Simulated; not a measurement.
# CuPd on a mismatched substrate

Method: DFT PBE, scalar-relativistic, plane waves, PAW. Settings: 420 eV cutoff, 14×14×14 k-mesh, Gaussian smearing of 0.10 eV, no spin polarisation.

Starting point, cell and atoms relaxed:

```yaml
crystal:
  lattice:
    - [3.01479, 0.00000, 0.00000]
    - [0.00000, 3.01479, 0.00000]
    - [0.00000, 0.00000, 3.01479]
  atoms:
    - { symbol: Cu, position: [0.00000, 0.00000, 0.00000] }
    - { symbol: Pd, position: [0.50000, 0.50000, 0.50000] }
```

The a-b plane is strained alike in both directions, as on a substrate, while c and the atoms relax within the symmetry that the strain leaves. Stress is positive in compression; energies are free energies at the smearing used, per atom. In a metal the modulus and the response of c depend on the k mesh and the smearing, and in simple metals such as Al they can be off by tens of per cent.

| strain (%) | c (Å) | σ in plane (GPa) | ΔE (meV/atom) |
| --- | --- | --- | --- |
| -3.0 | 3.1868 | 1.49 | 5.05 |
| -2.0 | 3.1232 | 1.29 | 2.54 |
| -1.0 | 3.0657 | 0.78 | 0.69 |
| +0.0 | 3.0148 | -0.01 | 0.00 |
| +1.0 | 2.9665 | -0.87 | 0.75 |
| +2.0 | 2.9219 | -1.78 | 3.03 |
| +3.0 | 2.8792 | -2.64 | 6.80 |

Problem. Get the biaxial modulus twice, from the stresses and from the energies of the innermost pair.

Solution. From stress: M = −Δσ/Δε = (0.78 − (-0.87)) / 0.020 = 82 GPa. Two in-plane directions each store σε/2, so the energy density is Mε²: M = (mean ΔE)/(V ε²) = 0.72 meV / (13.701 Å³ × 0.010²) × 0.16022 GPa Å³/meV = 84 GPa. The two differ by 2 %: energies of a few meV carry noise.

Problem. How well does Mε², with M from the stresses, predict the outermost points?

Solution. 6.3 meV predicted against 5.1 computed at -3.0 %; 6.3 meV predicted against 6.8 computed at +3.0 %. Stretching costs more than compression here, the less common case.

Problem. How does c respond, and up to what thickness can a film with 1 % or 2 % misfit stay coherent on a thick substrate?

Solution. c answers with ε_c = −1.64 ε. In an isotropic solid that ratio is 2ν/(1 − ν), so ν = r/(2 + r) = 0.45. A film of thickness h stores Mε²h per area, 8.2 mJ/m² per nm at 1 %. The Matthews–Blakeslee balance for pure edge misfit dislocations, h = b/(8πf(1 + ν)) × (ln(h/b) + 1), with b taken as the in-plane vector a = 3.01 Å, solved by iteration, gives 2.6 nm at f = 1 % and 0.8 nm at 2 %. This is an isotropic estimate in which the moduli cancel; the real Burgers vector, glide system, anisotropy and slow kinetics can shift it by a factor of a few, mostly upward.

Wall-clock times with 2 atoms in the input, where recorded: PBE single point, 4.1 s; PBE cell relaxation (6 runs), 34 to 55 s each. They ran on one thread (processor not recorded). This isn't a like-for-like benchmark. The program was a development build.
